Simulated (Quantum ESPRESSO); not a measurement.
# CuCl: equation of state with PBEsol

The system is CuCl.

```xyz
4
Lattice="3.9100 0.0000 0.0000 -1.9550 3.3862 0.0000 0.0000 0.0000 6.4200" Properties=species:S:1:pos:R:3 pbc="T T T"
Cu    1.9550    1.1287    3.2100
Cu    0.0000    2.2574    0.0000
Cl    1.9550    1.1287    5.6817
Cl    0.0000    2.2574    2.4717
```

| Quantity | Value |
| --- | --- |
| Program | Quantum ESPRESSO 7.5 |
| Task | equation of state |
| Functional | PBEsol |
| Potentials or basis | GBRV 1.5 PBEsol |
| Cutoff | 762 eV |
| Density cutoff | 6095 eV |
| k mesh | 8 × 8 × 4 |
| Occupations | fermi-dirac, width 0.05 eV |
| Spin | no spin polarisation |

| Property | Result |
| --- | --- |
| Equilibrium volume | 18.64 Å³/atom (rough: see the caveat) |
| Bulk modulus at fixed shape and positions | 62 GPa (rough) |

Energy against volume, from the lowest point:
```tsv
volume (Å³/atom)	energy (meV/atom)
19.975	0.00
20.400	10.64
20.825	23.38
21.250	37.92
21.675	54.01
22.100	71.43
22.525	90.02
```

All runs of the series together: 3.8 min on 2 threads of AMD EPYC 9R45 96-Core Processor (Zen 5) (shared host).

Caveat: the minimum lies near or beyond the end of the volumes run; the cell was scaled at fixed shape and fractional positions, which overstates the stiffness of a crystal with free parameters, most of all of layers and chains; the run has no spin polarisation.
